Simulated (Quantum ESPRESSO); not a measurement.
## Ta2O5 under changes of volume

One of the cells (12.726 Å³/atom); the others are scaled copies at fixed shape and fractional positions:

```
Ta O
1.0
     3.67700    0.00000    0.00000
     0.00000    3.89700    0.00000
     0.00000    0.00000    6.21700
Ta O
2 5
Direct
  0.00000 0.00000 0.00000
  0.50000 0.00000 0.50000
  0.00000 0.50000 0.00000
  0.50000 0.00000 0.00000
  0.50000 0.50000 0.50000
  0.00000 0.00000 0.68100
  0.00000 0.00000 0.31900
```

```yaml
Program: Quantum ESPRESSO 7.5
Functional: PBEsol
Potentials_or_basis: GBRV 1.5 PBEsol
Cutoff: 762 eV
Density_cutoff: 6095 eV
k_mesh: 7 × 7 × 5
Occupations: fermi-dirac, width 0.05 eV
Spin: no spin polarisation
```

| volume (Å³/atom) | energy over the lowest point (meV/atom) | pressure (GPa) | gap on the mesh (eV) |
| --- | --- | --- | --- |
| 11.963 | 60.79 | 22.0 | 0.42 |
| 12.217 | 31.07 | 15.2 | 0.39 |
| 12.472 | 11.71 | 9.0 | 0.35 |
| 12.726 | 1.67 | 3.4 | 0.33 |
| 12.981 | 0.00 | -1.6 | 0.30 |
| 13.235 | 5.85 | -6.0 | 0.27 |
| 13.490 | ? | ? | ? |

**Question.** What does the run at 13.490 Å³/atom give?

**Answer.** Energy over the lowest point 18.45 meV/atom; pressure -10.0 GPa; gap on the mesh 0.25 eV.

Worked out: A Birch-Murnaghan fit of order 3 (a polynomial in V^(-2/3)) to the other rows has its minimum at 12.91 Å³/atom with B0 = V·E''(V) = 247 GPa and B' = 4.5 at fixed shape and positions, which overstates the stiffness. It gives 18.47 meV/atom at 13.490 Å³/atom, against the run's 18.45, and -dE/dV = -9.9 GPa, against -10.0. A straight line through the other rows of the gap, of slope -1.47 eV per unit of ln V, extrapolates to 0.24 eV, against the run's 0.25.

Energies are extrapolated to zero smearing.

Caveats: spin-orbit coupling is left out, which moves the levels of the heavy elements; an odd mesh through Γ misses points on the zone boundary, where band edges often lie.

Timing: 7 timed runs behind this (PBEsol single point; inputs of 7 atoms) took 55 to 67 s of wall time each (median 60 s), on 2 MPI ranks of Intel Xeon 6975P-C (Granite Rapids). Launch command: `OMP_NUM_THREADS=1 mpirun -n 2 pw.x -nk 2 -in pw.in > pw.out`. The hosts were shared with other jobs.
